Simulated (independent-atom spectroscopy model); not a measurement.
**Data sheet for ZnSiAs₂ from an independent-atom model**

Density 4.699 g/cm³ (from a DFT-relaxed cell); formula mass 243 g/mol; mass fractions Zn 26.9 %, Si 11.5 %, As 61.6 %.

**Ion backscattering.** Calculated for a thin film: kinematic factor at the mean atomic weight, Rutherford cross section in the laboratory frame with L'Ecuyer screening, area = atoms × cross section. Energy loss, isotope splitting and nuclear resonances are left out, resolution is ideal, and atoms about as light as the ion give no peak.

Conditions: 2 MeV ⁴He ions, scattering angle 160°.

```
energy (keV)  assignment  relative intensity  kinematic factor  cross section (b/sr)
        1146          Si                 8.7            0.5731                 0.259
        1577          Zn                41.3            0.7884                  1.23
        1625          As               100.0            0.8126                  1.48
```

**Neutron scattering length density.** Computed from tabulated neutron scattering lengths and cross sections; absorption goes as the wavelength, and magnetic scattering is left out.

Wavelength 2.36 Å.

| Property | Result |
| --- | --- |
| Scattering length density | 2.67 × 10⁻⁶ Å⁻² |
| Critical q | 0.0116 Å⁻¹ |
| Absorption coefficient | 0.157 cm⁻¹ |
| Incoherent coefficient | 0.00234 cm⁻¹ |
| N × coherent cross section (no crystal structure) | 0.199 cm⁻¹ |
| 1/e length, absorption and incoherent | 62.8 mm |
| X-ray scattering length density at Cu Kα (rₑNΣf₁, Henke) | 35.0 × 10⁻⁶ Å⁻² |
